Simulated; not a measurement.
CsH (started from an entry of an open crystallographic database) with hydrogen sites as listed, relaxed with r2SCAN in a plane-wave code. Space group Fm-3m (No. 225), cubic; conventional cell a = 6.378 Å, 32.44 Å³ an atom. Around Cs lie 6 H at 3.19 Å; around H lie 6 Cs at 3.19 Å.

The axes x, y and z are those of this cell:
```yaml
crystal:
  lattice:
    - [0.00000, 3.18920, 3.18920]
    - [3.18920, 0.00000, 3.18920]
    - [3.18920, 3.18920, 0.00000]
  atoms:
    - { symbol: Cs, position: [0.00000, 0.00000, 0.00000] }
    - { symbol: H, position: [0.50000, 0.50000, 0.50000] }
```

Unstrained: The PBE gap is direct at L: 2.332 eV. r2SCAN gives a direct gap of 2.682 eV at L. HSE06 gives a direct gap of 3.261 eV at L. Meshes: PBE 8×8×8, r2SCAN 8×8×8, HSE06 6×6×6. Strains are changes of length per length, and xy shears are angles. After each strain the atoms were relaxed again with r2SCAN in this cell and within any symmetry left, so distortions that break it or need a larger cell weren't tested; points keep the names that they have in the unstrained zone. Spin-unpolarised throughout; all numbers are computed.

(1) Estimate what isotropic +0.38 % on every length does to the gap.

(2) Estimate what xy shear, engineering strain (angle) +4.74 % does to the gap.

(3) Estimate what uniaxial +4.46 % along z, other directions held does to the gap.

(4) Estimate what uniaxial +1.88 % along x, other directions held does to the gap.

(5) Order the strained cells by their HSE06 gap, smallest first.
A. xy shear, engineering strain (angle) +4.74 %
B. uniaxial +1.88 % along x, other directions held
C. uniaxial +4.46 % along z, other directions held
D. isotropic +0.38 % on every length

## Answers

(1) PBE: the gap goes from 2.332 to 2.344 eV (+0.012 eV). r2SCAN: the gap goes from 2.682 to 2.694 eV (+0.012 eV). HSE06: the gap goes from 3.261 to 3.271 eV (+0.010 eV). The r2SCAN energy rises by 0.1 meV an atom.

(2) PBE: the gap goes from 2.332 to 2.307 eV (-0.025 eV); it turns from direct (L) to indirect (L → L [(1/2, 1/2, 1/2)]); the L points, equivalent before, split by 24 meV, and the valence top lies at those like (0, 1/2, 0); the L points, equivalent before, split by 24 meV, and the conduction bottom lies at those like (1/2, 1/2, 1/2); least and direct gap lie within 0.04 eV, so its kind isn't settled. r2SCAN: the gap goes from 2.682 to 2.668 eV (-0.014 eV); the edges move from L to L → L [(1/2, 1/2, 1/2)]; the L points, equivalent before, split by 25 meV, and the valence top lies at those like (0, 1/2, 0); least and direct gap lie within 0.04 eV, so its kind isn't settled. HSE06: the gap goes from 3.261 to 3.236 eV (-0.025 eV); it turns from direct (L) to indirect (L → L [(1/2, 1/2, 1/2)]); the L points, equivalent before, split by 28 meV, and the valence top lies at those like (0, 1/2, 0); the L points, equivalent before, split by 20 meV, and the conduction bottom lies at those like (1/2, 1/2, 1/2); least and direct gap lie within 0.04 eV, so its kind isn't settled. The r2SCAN energy rises by 1.1 meV an atom.

(3) PBE: the gap goes from 2.332 to 2.367 eV (+0.035 eV). r2SCAN: the gap goes from 2.682 to 2.718 eV (+0.036 eV). HSE06: the gap goes from 3.261 to 3.290 eV (+0.029 eV). The r2SCAN energy rises by 4.1 meV an atom.

(4) PBE: the gap goes from 2.332 to 2.350 eV (+0.018 eV). r2SCAN: the gap goes from 2.682 to 2.700 eV (+0.018 eV). HSE06: the gap goes from 3.261 to 3.276 eV (+0.015 eV). The r2SCAN energy rises by 0.8 meV an atom.

(5) A (3.24 eV), D (3.27 eV), B (3.28 eV), C (3.29 eV).

Spin-orbit coupling is left out.

Wall-clock times with 2 atoms in the input: PBE single point (5 runs), 0.81 to 1.5 s each; r2SCAN single point (5 runs), 1.7 to 4.4 s each; HSE06 single point (5 runs), 38 to 58 s each. They ran on 4 threads of Intel Xeon Platinum 8259CL (Skylake/Cascade Lake). Launch command: `dft run input.yaml --threads 4 --pin off --max-ram 4608MiB --backend cpu --events-out ev --progress --plain --runs-dir out`. Each time covers all that its run computed. The hosts were shared, and the program was a development build.
